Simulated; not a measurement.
# SnS, space group F-43m: the levels without and with spin-orbit coupling

Computed with the Python package of the program (0.2.0).

Notebook, run cell by cell (the value of a cell's last expression is shown):

In [1]:
```python
import warnings

import dft

warnings.simplefilter("ignore", dft.DeckWarning)
```

In [2]:
```python
crystal = (
    dft.Lattice.fcc(6.530284)
    .space_group(216)
    .atom("Sn", (0.0, 0.0, 0.0))
    .atom("S", (0.25, 0.25, 0.25))
    .primitive()
)
```

In [3]:
```python
calculation = (
    crystal.calculation()
    .functional(dft.Functional.PBESOL)
    .kpoints(4)
    .basis(34 * dft.Ry)
    .occupations("fermi_dirac", width=0.02)
    .band_table()
)
for label, variant in (("scalar-relativistic", calculation), ("spin-orbit", calculation.spin(soc=True))):
    rep = variant.run().report
    zero = rep["band_edges_ev"][0] if rep.get("band_edges_ev") else rep["fermi_energy_ev"]
    near = [round(e - zero, 3) for e in rep["eigenvalues_ev"][0] if abs(e - zero) < 2]
    print(label)
    print("  band edges (eV):", [round(e, 3) for e in rep.get("band_edges_ev") or []] or "none reported")
    print("  levels at k =", rep["kpoints_frac"][0], "within 2 eV of the zero:", near)
```
```text
scalar-relativistic
  band edges (eV): none reported
  levels at k = [0.0, 0.0, 0.0] within 2 eV of the zero: [1.717, 1.717, 1.717]
spin-orbit
  band edges (eV): none reported
  levels at k = [0.0, 0.0, 0.0] within 2 eV of the zero: [1.35, 1.35, 1.89, 1.89, 1.89, 1.89]
```

What to keep in mind:
- The computed bands are complete only to about 5.2 eV above the Fermi level.
- The structure comes from a database of computed cells and needn't be a stable or known phase.
- Levels are Kohn-Sham eigenvalues on this mesh.
- With spin-orbit coupling each level holds one electron and, with inversion or at time-reversal points, comes in pairs; a window in energy can cut a split set.
- Timing: 5.1 s on 1 thread of Arm Neoverse V2 (shared host), peak memory 0.5 GiB.

(Lines on the test bed's own set-up are left out of the output.)
